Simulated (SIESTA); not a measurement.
NiO:

```
Ni O
1.0
     0.00000    2.08590    2.08590
     2.08590    0.00000    2.08590
     2.08590    2.08590    0.00000
Ni O
1 1
Cartesian
  0.0000 0.0000 0.0000
  2.0859 2.0859 2.0859
```

```yaml
Program: SIESTA 5.4.2
Task: relaxation of cell and atoms
Functional: vdW-DF2
Potentials_or_basis: PseudoDojo 0.4 standard (PBE files)
Basis: SZP (energy shift 0.002 Ry)
Grid_cutoff: 1200 Ry
Energy_shift: 0.002 Ry
k_mesh: 8 × 8 × 8
Occupations: fermi-dirac, width 0.05 eV
Spin: collinear spin, ferromagnetic start
Starting_moments: "[1.0, 0.0] μB"
Hubbard_terms: Ni d U = 7 eV
```

At the start: pressure 37.5 GPa; volume 9.08 Å³/atom.

Problem. Where does the relaxation end?

Solution. Over 5 steps the energy falls by 175.2 meV/atom and the volume is 10.82 Å³/atom (+19.2 %); space group Fm-3m (No. 225, to 0.05 Å); moment 2.00 μB per cell.

The path:
| step | energy change (eV) | largest force (eV/Å) | pressure (GPa) | volume (Å³) |
| --- | --- | --- | --- | --- |
| 1 | 0.0000 | 0.0000 | 37.54 | 18.15 |
| 2 | -0.0428 | 0.0000 | 34.34 | 18.34 |
| 3 | -0.3353 | 0.0000 | 6.06 | 20.79 |
| 4 | -0.3500 | 0.0000 | 0.98 | 21.49 |
| 5 | -0.3504 | 0.0000 | -0.05 | 21.63 |

Final structure:
```yaml
crystal:
  lattice:
    - [-0.00004, 2.21149, 2.21149]
    - [2.21149, -0.00004, 2.21149]
    - [2.21149, 2.21149, -0.00004]
  atoms:
    - { symbol: Ni, position: [0.00000, 0.00000, 0.00000] }
    - { symbol: O, position: [0.50000, 0.50000, 0.50000] }
```

Caveat: short orbitals over semicore shells can move pressures by several GPa; the volume moved by over 15 %; the potentials were made for another functional, which shifts forces and pressure; the volume moved by +19 % from the deposited cell, more than functionals usually miss; the basis of atomic orbitals isn't converged, which shifts pressures, moduli and gaps; a cell with one magnetic atom can't hold antiferromagnetic order, which such compounds often take.

The vdW-DF2+U cell relaxation behind this (2 atoms in its input) took 8.3 min (wall time) on one thread of Intel Xeon 6975P-C (Granite Rapids). The command was `siesta NiO.fdf > NiO.out 2>&1`. The host was shared with other jobs.
